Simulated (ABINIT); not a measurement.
## HfS2 in ABINIT: the effect of functional

Crystal: HfS2.

```
Hf S
1.0
     3.63966    0.00000    0.00000
    -1.81983    3.15204    0.00000
     0.00000    0.00000    6.05556
Hf S
1 2
Direct
  0.00000 0.00000 0.00000
  0.33333 0.66667 0.23605
  0.66667 0.33333 0.76395
```

The cell is a database's computed one.

Alike in all runs:

| Item | Value |
| --- | --- |
| Program | ABINIT 10.8.3 (patched build) |
| Task | single point |
| Potentials or basis | JTH PAW PBE v2.0 |
| Cutoff | 653 eV |
| k mesh | 8 × 8 × 5 |
| Occupations | fermi-dirac, width 0.05 eV |
| Spin | no spin polarisation |

One run gave: gap on the mesh 1.15 eV; pressure -1.5 GPa; largest force 0.13 eV/Å. Which functional did it use?
A. PW91
B. revPBE
C. AM05
D. BLYP
E. RPBE

C.

```tsv
functional	gap on the mesh (eV)	pressure (GPa)	largest force (eV/Å)
PBE	1.22	1.5	0.16
LDA	1.06	-4.1	0.23
PBEsol	1.13	-1.7	0.05
RPBE	1.29	3.7	0.27
BLYP	1.25	5.3	0.38
AM05	1.15	-1.5	0.13
revPBE	1.27	3.2	0.23
PW91	1.21	1.3	0.14
WC	1.14	-1.5	0.04
```

Caveats: spin-orbit coupling is left out, which moves the levels of the heavy elements; an odd mesh through Γ misses points on the zone boundary, where band edges often lie; this functional lacks dispersion, which binds the layers, so the pressure and a relaxed spacing across them are unreliable (some runs); the PAW data sets were made with another functional, which shifts forces and pressure a little (some runs).

Run times: 9 timed runs behind this (inputs of 3 atoms) took 55 to 64 s of wall time each (median 57 s), on one thread of Arm Neoverse V2. For example: LDA single point, 55 s; BLYP single point, 56 s; revPBE single point, 57 s; WC single point, 58 s; PW91 single point, 61 s; PBEsol single point, 64 s. Launch command: `abinit run.abi > log 2>&1`. Each time covers all that its run computed. The hosts were shared, so the times are rough.
